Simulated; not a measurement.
# SiTe2 under changes of volume

One of the cells (29.516 Å³/atom); the others are scaled copies at fixed shape and fractional positions:

```
Te Si
1.0
     3.80047    0.00000    0.00000
    -1.90024    3.29130    0.00000
     0.00000    0.00000    7.07909
Te Si
2 1
Direct
  0.66667 0.33333 0.22659
  0.33333 0.66667 0.77341
  0.00000 0.00000 0.00000
```

The cell comes from a database or a generator and needn't be the stable form of this composition.

- Program: an electronic-structure code
- Functional: PBEsol
- Potentials or basis: built-in PAW
- Cutoff: 420 eV (not typed: the program's choice for these potentials)
- k mesh: 8 × 8 × 4
- Occupations: fermi-dirac, width 0.05 eV
- Spin: no spin polarisation

| volume (Å³/atom) | energy over the lowest point (meV/atom) | pressure (GPa) | largest force (eV/Å) |
| --- | --- | --- | --- |
| 27.745 | 5.41 | 2.1 | 0.619 |
| 28.336 | 0.35 | 0.7 | 0.424 |
| 28.926 | 0.00 | -0.5 | 0.245 |
| 29.516 | 3.84 | -1.6 | 0.079 |
| 30.107 | 11.42 | -2.5 | 0.074 |
| 30.697 | ? | ? | ? |
| 31.287 | 36.21 | -4.1 | 0.345 |

**Question.** What does the run at 30.697 Å³/atom give?

**Answer.** Energy over the lowest point 22.34 meV/atom; pressure -3.4 GPa; largest force 0.215 eV/Å.

Worked out: A Birch-Murnaghan fit of order 3 (a polynomial in V^(-2/3)) to the other rows has its minimum at 28.68 Å³/atom with B0 = V·E''(V) = 58 GPa and B' = 4.6 at fixed shape and positions, which overstates the stiffness. It gives 22.33 meV/atom at 30.697 Å³/atom, against the run's 22.34, and -dE/dV = -3.4 GPa, against -3.4.

Energies are extrapolated to zero smearing.

Caveats: this functional lacks dispersion, which binds the layers, so the pressure and a relaxed spacing across them are unreliable; the PAW data sets come from PBE, with cores solved anew for the run's functional, which leaves a small shift of forces and pressure.

Run times: 7 timed runs behind this (PBEsol single point; inputs of 3 atoms) took 2.8 to 3.9 s of wall time each (median 3.2 s), on one thread of Intel Xeon at 2.3 GHz. Launch command: `dft run input.yaml --threads 1 --pin off --max-ram 3584MiB --backend cpu --events-out ev --progress --plain --runs-dir out`. The hosts were shared, so the times are rough. The program was a development build.
